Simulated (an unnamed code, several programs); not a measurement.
A 6-atom cell of BaS₂ started from a crystallographic database, relaxed with PBE in the unnamed code (plane waves, PAW): the symmetry is C2/c (No. 15, monoclinic); conventional cell a = 9.316 Å, b = 4.808 Å, c = 9.092 Å, β = 118.0°, 29.97 Å³ an atom. Ba has 8 S at 3.16–3.27 Å; S has 1 S at 2.13 Å and 4 Ba at 3.16–3.27 Å. The cell was then scaled with its shape and fractional coordinates held, which makes it stiffer than a relaxed compression. (Simulation; spin polarisation is off.)

```tsv
V (Å³/atom)	E (meV/atom)
28.168	16.19
29.067	3.84
29.966	0.00
31.764	12.95
```

(1) Pass a cubic E = c₀ + c₁u + c₂u² + c₃u³, with u = V − 29.741 Å³, through these points.

(2) Where is the minimum, and what bulk modulus follows?

(3) Predict the energy and the pressure at the withheld volume, 30.865 Å³.

## Answers

(1) c₀ = 0.23, c₁ = -2.063, c₂ = 4.697, c₃ = -0.2810 (meV and Å³).

(2) dE/du = 0 at u = +0.224, so V₀ = 29.97 Å³. B = V₀ d²E/dV² = 29.97 × (2c₂ + 6c₃u) = 29.97 × 9.015 = 270 meV/Å³, and 1 meV/Å³ is 0.16022 GPa: 43 GPa. A third-order Birch-Murnaghan fit to all five points gives 29.97 Å³ and 43 GPa.

(3) With u = +1.124: E ≈ 3.45 meV and P = −dE/dV ≈ -1.19 GPa. The run gives 3.40 meV and, from its stress, -1.18 GPa.

Timing: 5 of the runs behind this (PBE single point; inputs of 6 atoms) needed 5.9 to 6.8 s of wall time each (median 6.2 s), on 2 threads of Arm Neoverse V1. Launch command: `dft run input.yaml --threads 2 --pin off --max-ram 3686MiB --backend cpu --events-out ev --progress --plain --runs-dir out`. The hosts were shared, and the unnamed code was a development build.
